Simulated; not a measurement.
Input and command of a calculation (plane waves; scalar-relativistic PAW potentials unless the input names others):

```yaml
crystal:
  lattice:
    - [0.0, 3.4981463242, 3.4981463242]
    - [3.4981463242, 0.0, 3.4981463242]
    - [3.4981463242, 3.4981463242, 0.0]
  atoms:
    - { symbol: Tl, position: [0.0, 0.0, 0.0] }
    - { symbol: Br, position: [0.5, 0.5, 0.5] }
basis:
  ecutwfc: 420
kpoints:
  mp_grid: { grid: [8, 8, 8] }
hamiltonian:
  xc: pbe
  dispersion: d3bj
scf:
  occupations: { method: gaussian, width: 0.02 }
  max_iter: 2
output:
  forces: true
  eigenvalues: true
  stress: true
```

```bash
dft run input.yaml --threads 1 --pin off --max-ram 2560MiB --backend cpu --events-out ev --progress --plain --runs-dir out
```

Abridged log:
```
Basis set: ecut = 420 eV, 1687 PW (Γ), exchange–correlation on 72×72×72 points (8 copies of the dense FFT grid, shifted against one another)
Bands: 14, of which v1, the nominal top of the filled ones, is band 10 counted from 1 (9 counted from 0)
Symmetry: 48 space group operations
k-points: 29 of 512
SCF iter   1: F=—  HF=-14229.537717 eV  |F-HF|=—  |Δ(HF+E_count)|=         —  Δρ=4.97e-4  dr2=1.16e-4  ethr=1.77e-3  ⟨swp⟩=5.1  Hψ=5033  notcnv=0
SCF iter   2: F=—  HF=-14229.537999 eV  |F-HF|=—  |Δ(HF+E_count)|=   2.82e-4  Δρ=1.99e-4  dr2=1.73e-5  ethr=5.82e-7  ⟨swp⟩=2.1  Hψ=1825  notcnv=0
```

Task: What should be changed?

Result: The fault is too few SCF iterations (scf.max_iter: not typed → 2, the first being the value of the sound run). Setting it back cures it. The log, from which this was withheld above, says: «Error: did not converge after 2 iterations: dr2 = 1.73e-5 (threshold 1.00e-7), under the density mixer `msr1`, which `scf.mixing.algorithm: auto` chose by the deck's other keys (type `scf.mixing.algorithm: msr1` to keep it); raise `scf.max_iter`, which need not help a stalled SCF, or adjust the mixing (`scf.mixing`) or, under a smearing, its width (`scf.occupations.width` …» The run stopped without converging. A reference run from the same start on usual settings converged with pressure -0.17 GPa, largest force 0.000 eV/Å, gap on the mesh 2.56 eV.

It took 3.3 s on 1 thread of Intel(R) Xeon(R) Platinum 8488C (Sapphire Rapids), with other jobs on the host, peak memory 0.41 GiB.